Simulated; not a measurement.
# VO$_{2}$ as a strained film

Method: DFT PBEsol, scalar-relativistic, plane waves, PAW. Run with 420 eV cutoff, 8×8×12 k-mesh, Gaussian smearing of 0.10 eV, collinear spin.

The relaxed crystal:

```
CELL_PARAMETERS angstrom
4.53613 0.00000 0.00000
0.00000 4.53613 0.00000
0.00000 0.00000 2.80192
ATOMIC_POSITIONS crystal
V 0.00000 0.00000 0.00000
V 0.50000 0.50000 0.50000
O 0.29890 0.29890 0.00000
O 0.70110 0.70110 0.00000
O 0.79890 0.20110 0.50000
O 0.20110 0.79890 0.50000
```

The a-b plane is strained alike in both directions, as on a substrate, while c and the atoms relax within the symmetry that the strain leaves. Stress is positive in compression; energies are free energies at the smearing used, per atom. In a metal the modulus and the response of c depend on the k mesh and the smearing, and in simple metals such as Al they can be off by tens of per cent.

```json
{"strain (%)": "-3.0", "c (Å)": "2.8717", "σ in plane (GPa)": "14.57", "ΔE (meV/atom)": "25.61"}
{"strain (%)": "-1.5", "c (Å)": "2.8348", "σ in plane (GPa)": "7.07", "ΔE (meV/atom)": "6.25"}
{"strain (%)": "+0.0", "c (Å)": "2.8019", "σ in plane (GPa)": "0.01", "ΔE (meV/atom)": "0.00"}
{"strain (%)": "+1.5", "c (Å)": "2.7723", "σ in plane (GPa)": "-6.36", "ΔE (meV/atom)": "5.87"}
```

Get the biaxial modulus twice, from the stresses and from the energies of the innermost pair.

From stress: M = −Δσ/Δε = (7.07 − (-6.36)) / 0.030 = 447 GPa. Two in-plane directions each store σε/2, so the energy density is Mε²: M = (mean ΔE)/(V ε²) = 6.06 meV / (9.609 Å³ × 0.015²) × 0.16022 GPa Å³/meV = 449 GPa. The two agree.

How does c respond, and up to what thickness can a film with 1 % or 2 % misfit stay coherent on a thick substrate?

c answers with ε_c = −0.74 ε. In an isotropic solid that ratio is 2ν/(1 − ν), so ν = r/(2 + r) = 0.27. A film of thickness h stores Mε²h per area, 44.7 mJ/m² per nm at 1 %. The Matthews–Blakeslee balance for pure edge misfit dislocations, h = b/(8πf(1 + ν)) × (ln(h/b) + 1), with b taken as the in-plane vector a = 4.54 Å, solved by iteration, gives 4.8 nm at f = 1 % and 1.6 nm at 2 %. This is an isotropic estimate in which the moduli cancel; the real Burgers vector, glide system, anisotropy and slow kinetics can shift it by a factor of a few, mostly upward.

In-plane compression lengthens c and tension shortens it, but c compensates only part of the area change, so the cell volume still follows the strain. The film also stiffens towards compression: the stress rises faster on that side than it falls under tension, as expected when V–O bonds are pushed up the repulsive wall of their potential. Lengthening c relieves some of this cost by opening the octahedra along the chains of edge-sharing units.

In rutile, c is also the V–V spacing within these chains, so tension probably strengthens direct d–d overlap along them and compression weakens it. The relaxed c of 2.8019 Å is noticeably shorter than that measured for the metallic phase, probably because a semilocal functional treats the correlated d electrons as too delocalised and overbinds the chains. The results describe the elasticity of undimerised rutile; with a single V per chain repeat, the cell cannot form the V–V pairs of the insulating phase, so the strain dependence of the metal–insulator transition remains open.

Wall times with 6 atoms in the input, where recorded: PBEsol single point, 10 s on one thread of AMD EPYC 9R45 (Zen 5); PBEsol cell relaxation (3 runs), 3.6 to 4.2 min each on one thread of AMD EPYC 7R43 (Zen 3). Launch command: `dft run input.yaml --threads 1 --pin off --max-ram 2560MiB --backend cpu --events-out ev --progress --plain --runs-dir out`. This isn't a like-for-like benchmark. The hosts were shared with other jobs. The program was a development build.
